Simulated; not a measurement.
## How much do the gradients of ZnO with Sn replacing Zn depend on the method?

Cell: a supercell of ZnO (wurtzite type, P6_3mc) built from a COD entry, with the ions relaxed around the defect (PBE).

```
Sn Zn O
1.0
     6.49862    0.00000    0.00000
    -4.87396    8.44195    0.00000
     0.00000    0.00000   10.41142
Sn Zn O
1 23 24
Direct
  0.15060 0.23294 0.25786
  0.16762 0.22153 0.74488
  0.16690 0.55683 0.24940
  0.16477 0.55608 0.74845
  0.16870 0.89147 0.24999
  0.16614 0.88576 0.75230
  0.66169 0.22174 0.24959
  0.66966 0.22479 0.75086
  0.67907 0.56202 0.24973
  0.67429 0.55714 0.74798
  0.65587 0.88088 0.25006
  0.66363 0.88374 0.74833
  0.33148 0.11221 0.99426
  0.34173 0.10444 0.50832
  0.33803 0.44867 0.98652
  0.34148 0.44948 0.50638
  0.33271 0.77746 0.00034
  0.33296 0.77523 0.49897
  0.82661 0.10770 0.98787
  0.82776 0.10615 0.50660
  0.83493 0.44539 0.00060
  0.83461 0.44186 0.49698
  0.83312 0.77752 0.00029
  0.83705 0.77817 0.49871
  0.32724 0.11463 0.18777
  0.33585 0.10813 0.69710
  0.35790 0.46794 0.17602
  0.33786 0.44757 0.69540
  0.32553 0.77664 0.19016
  0.33222 0.77691 0.68832
  0.79649 0.09570 0.17720
  0.82894 0.10816 0.69559
  0.83357 0.44355 0.19091
  0.83445 0.44346 0.68652
  0.83848 0.78249 0.19028
  0.83678 0.77829 0.68812
  0.17288 0.21885 0.46920
  0.16395 0.22308 0.93744
  0.16957 0.55354 0.43968
  0.16407 0.55728 0.93764
  0.16977 0.88802 0.43952
  0.16661 0.88907 0.94196
  0.66765 0.21837 0.43975
  0.66496 0.22504 0.94007
  0.66970 0.55531 0.43965
  0.67459 0.55789 0.93706
  0.66705 0.88736 0.44004
  0.66248 0.88353 0.93749
```

Atom numbers follow the list; atoms alike are taken as one site, whose name carries the number of the first.

First run. Computed with an electronic-structure code: DFT, PBE, plane waves and PAW, scalar-relativistic, 420 eV cutoff, Γ-centred 3×2×2 k-points, Fermi–Dirac smearing 0.01 eV.

| site | atom | V_zz (10²¹ V/m²) | η |
| --- | --- | --- | --- |
| Sn | 1 | 1.70 | 0.26 |
| Zn7 | 7 | 1.35 | 0.55 |
| Zn9 | 9 | -1.35 | 0.66 |
| Zn14 | 14 | 1.74 | 0.73 |
| Zn16 | 16 | 1.74 | 0.52 |
| Zn20 | 20 | 1.55 | 0.79 |
| Zn21 | 21 | 0.71 | 0.72 |
| O25 | 25 | 1.25 | 0.04 |
| O27 | 27 | -1.42 | 0.31 |
| O31 | 31 | -1.43 | 0.11 |
| O34 | 34 | 0.36 | 0.68 |
| O37 | 37 | -2.09 | 0.29 |
| O38 | 38 | -1.20 | 0.56 |
| O43 | 43 | 1.02 | 0.61 |

Second run. The same atoms and settings, except that the functional is r2SCAN and the cutoff is 500 eV.

(1) What does the second run give?

Results:

(1) 

```
site  atom   V_zz     η  change of V_zz
  Sn     1   2.13  0.72           +0.43
 Zn7     7   1.39  0.52           +0.04
 Zn9     9  -1.35  0.68            0.00
Zn14    14   1.74  0.75            0.00
Zn16    16   1.75  0.53           +0.01
Zn20    20   1.56  0.79           +0.01
Zn21    21   0.70  0.77           -0.01
 O25    25   1.34  0.04           +0.09
 O27    27  -1.50  0.29           -0.08
 O31    31  -1.51  0.08           -0.08
 O34    34   0.35  0.78           -0.01
 O37    37  -2.26  0.29           -0.17
 O38    38  -1.16  0.56           +0.04
 O43    43   1.00  0.69           -0.02
```

The largest change of V_zz is on Sn, from 1.70 to 2.13. In per cent, |V_zz| changes by +25 on Sn, -2 to +3 on Zn, -3 to +8 on O (all sites that start above 0.5). Where |V_zz| stays above 0.1, η moves most on Sn, from 0.26 to 0.72. The table leaves out 34 of the 48 sites, with |V_zz| up to 2.82; their tensors move by 0.06 at most along any direction. The statements above cover all sites. Isomer shifts (Sn against SnO₂, from the density at the nucleus and a line fitted to measured compounds for each functional; the lines scatter by about 0.1 mm/s, so smaller changes between functionals mean little): Sn 2.77 → 2.86 mm/s.

The defect repeats with the cell of 48 atoms, so it feels its images: sites between two images don't show the values beside a lone defect, and zeros or small values of η there can come from the images' arrangement. O and Zn carry a gradient in the pure host already, so the values there aren't the defect's effect alone. Without spin–orbit coupling (the program notes it for Sn) the gradients can shift by some per cent, and by up to a factor of two, as the program warns.
For the first run: With a gap of 0.5 eV on this mesh, small gradients can still move by 0.1 × 10²¹ V/m² or more as the k-mesh gets denser. The cell keeps the host's lattice, where the PBE pressure is 8 GPa.
For the second run: With these PAW files V_zz is typically within 2 to 3 % of all-electron values, but misses above 10 % occur on Sn, Zn. With a gap of 0.6 eV on this mesh, small gradients can still move by 0.1 × 10²¹ V/m² or more as the k-mesh gets denser.

Of two timed runs behind this (inputs of 48 atoms), the shorter needed 57 s of wall time and the longer 2 min, on 4 threads of Intel Xeon 6975P-C (Granite Rapids). Launch command: `dft run input.yaml --threads 4 --pin off --max-ram 8192MiB --backend cpu --events-out ev --progress --plain --runs-dir out`. The machines were shared with other jobs. The program was a development build.
